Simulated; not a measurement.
**How the vibrations of Al2Cu change with volume**

Theory: DFT PBEsol, scalar-relativistic, plane waves, PAW. Plane waves to 420 eV; Γ-centred k mesh 14×14×14; Fermi-Dirac smearing of 0.15 eV. No spin polarisation. Phonons by linear response, acoustic sum rule imposed.

Equilibrium structure at this level:
```cif
data_structure
_symmetry_space_group_name_H-M 'P 1'
_symmetry_Int_Tables_number 1
_cell_length_a 4.0501
_cell_length_b 4.0501
_cell_length_c 4.0501
_cell_angle_alpha 120.000
_cell_angle_beta 120.000
_cell_angle_gamma 90.000
_cell_volume 46.98
loop_
_atom_site_label
_atom_site_type_symbol
_atom_site_fract_x
_atom_site_fract_y
_atom_site_fract_z
_atom_site_occupancy
Al1 Al 0.75000 0.25000 0.50000 1
Al2 Al 0.25000 0.75000 0.50000 1
Cu1 Cu 0.50000 0.50000 0.00000 1
```

In a metal, frequencies depend on the k mesh and the smearing, soft modes most.

Cells at 0.98 and 1.02 times the equilibrium volume were relaxed in shape and atoms as far as symmetry leaves them free; γ = −d ln ν / d ln V, modes matched by rank.

(1) Give the optical frequencies at Γ (cm⁻¹) at the three volumes and the mode Grüneisen parameters.

(2) What pressures hold the two strained cells, and what bulk modulus follows?

Results:

(1)
```
0.98 V    V  1.02 V     γ  degeneracy
   275  265     256  1.80           3
   298  287     276  1.90           3
```

(2) 2.20 GPa at 0.98 V and -1.97 GPa at 1.02 V, so B = −dP/d ln V ≈ 104 GPa.

Cost: 6 runs of about 3.6 core-minutes in all, on Intel Xeon Platinum 8375C (Ice Lake) (shared hosts).